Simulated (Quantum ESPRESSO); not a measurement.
Crystal: TiAs.

```xyz
4
Lattice="3.6802 0.0000 0.0000 -1.8401 3.1871 0.0000 0.0000 0.0000 6.0237" Properties=species:S:1:pos:R:3 pbc="T T T"
As    0.0000    2.1248    1.5059
As    1.8401    1.0624    4.5178
Ti    0.0000    0.0000    0.0000
Ti    0.0000    0.0000    3.0118
```

The cell is a database's computed one.

- Program: Quantum ESPRESSO 7.5
- Task: single point
- Functional: PBE
- Potentials or basis: SSSP 1.3 efficiency PBE
- Cutoff: 748 eV
- Density cutoff: 5987 eV
- k mesh: 8 × 8 × 5
- Occupations: fermi-dirac, width 0.05 eV
- Spin: no spin polarisation

On this cell: pressure 1.3 GPa; largest force under 0.003 eV/Å; band gap on the k mesh none (metal or under the smearing width).

The same run follows on a disturbed copy (atoms moved at random, drawn with an rms of 0.05 Å):

```
CELL_PARAMETERS angstrom
3.68019 0.00000 0.00000
-1.84009 3.18714 0.00000
0.00000 0.00000 6.02367
ATOMIC_POSITIONS crystal
As 0.34565 0.66954 0.24646
As 0.68048 0.34792 0.75320
Ti 0.99126 0.99308 0.99752
Ti 0.00378 0.00674 0.48263
```

What changes?

The energy (extrapolated to zero smearing) moves by +20.8 meV/atom; pressure 1.9 GPa; largest force 0.996 eV/Å; band gap on the k mesh none (metal or under the smearing width).

Forces on the atoms (eV/Å):
```
As  -0.444 -0.052 -0.179
As  -0.195 -0.407 -0.654
Ti   0.422  0.479 -0.139
Ti   0.217 -0.019  0.972
```

Stress tensor (GPa, compression positive):
```
0.82 0.49 0.06
0.49 1.95 0.16
0.06 0.16 2.96
```

Of two timed runs behind this (PBE single point; inputs of 4 atoms), the shorter took 53 s of wall time and the longer 4.8 min, on one thread of Arm Neoverse V1. Launch command: `OMP_NUM_THREADS=1 pw.x -in pw.in > pw.out`. The hosts were shared with other jobs, which can slow a run.
